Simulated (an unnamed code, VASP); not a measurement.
**Nb2N in VASP and in the unnamed code**

Contents of INCAR:

```
SYSTEM = Nb2N
ALGO = Fast ; EDIFF = 1E-6
ENCUT = 520 ; GGA = PE
ISIF = 2 ; ISMEAR = -1
LASPH = .True. ; LCHARG = .False.
LREAL = .False. ; LWAVE = .False.
NELM = 80 ; PREC = Accurate
SIGMA = 0.05
```

Contents of KPOINTS:

```
k-points
0
Gamma
  10 10 6
  0 0 0
```

Contents of POSCAR:

```
Nb2N
1.0
    3.1574200603     -0.0157871003      0.0000000000
   -1.5923820600      2.7422995328      0.0000000000
    0.0000000000      0.0000000000      4.8566930000
Nb N
2 1
Direct
    0.3333333333      0.6666666667      0.7475800000
    0.6666666667      0.3333333333      0.2524200000
    0.0000000000      0.0000000000      0.5000000000
```

The input input.yaml:

```yaml
crystal:
  lattice:
    - [3.1574200603, -0.0157871003, 0.0]
    - [-1.59238206, 2.7422995328, 0.0]
    - [0.0, 0.0, 4.856693]
  atoms:
    - { symbol: Nb, position: [0.3333333333, 0.6666666667, 0.74758] }
    - { symbol: Nb, position: [0.6666666667, 0.3333333333, 0.25242] }
    - { symbol: "N", position: [0.0, 0.0, 0.5] }
hamiltonian:
  xc: pbe
  pseudopotentials: { kind: paw }
kpoints:
  mp_grid: { grid: [10, 10, 6] }
scf:
  occupations: { method: fermi_dirac, width: 0.05 }
output:
  forces: true
  stress: true
  eigenvalues: true
```

Change from the starting cell: strain = -0.01.

Alike in both runs: task single point; functional PBE; k mesh 10 × 10 × 6; occupations fermi-dirac, width 0.05 eV; no spin polarisation.

```csv
,VASP,unnamed code
version,VASP 6.6.1,unnamed code
potentials or method,"VASP PAW PBE potentials, release 64 (Nb_sv, N)",unnamed-code PAW
plane-wave cutoff (eV),520,420
valence electrons in the cell,31,31
```

The unnamed code gave:

- gap on the k mesh at the Fermi level (eV): none
- pressure (GPa): -3.3
- largest component of the traceless stress (GPa): 1.43
- rms of the force components (eV/Å): 0.110

Problem. What did VASP give for the same quantities?

Solution. gap on the k mesh at the Fermi level (eV): none; pressure (GPa): -3.8; largest component of the traceless stress (GPa): 1.43; rms of the force components (eV/Å): 0.113.

Atom by atom the forces differ by 0.003 eV/Å (rms over components). A gap of «none» marks a metal or a gap that the smearing closes.

Time and hardware:

|  | VASP | unnamed code |
| --- | --- | --- |
| wall time | not given | 4.1 s |
| run on | 1 core | 2 threads |
| processor | AMD EPYC 7R43 (Zen 3) | Arm Neoverse V2 |
| launch command | `mpirun -np 1 vasp_std > vasp.out` | `dft run input.yaml --threads 2 --pin off --max-ram 5632MiB --backend cpu --events-out ev --progress --plain --runs-dir out` |

Each run was timed once on a shared host, so it is rough. A run may also have computed things that aren't shown. The unnamed code was a development build.
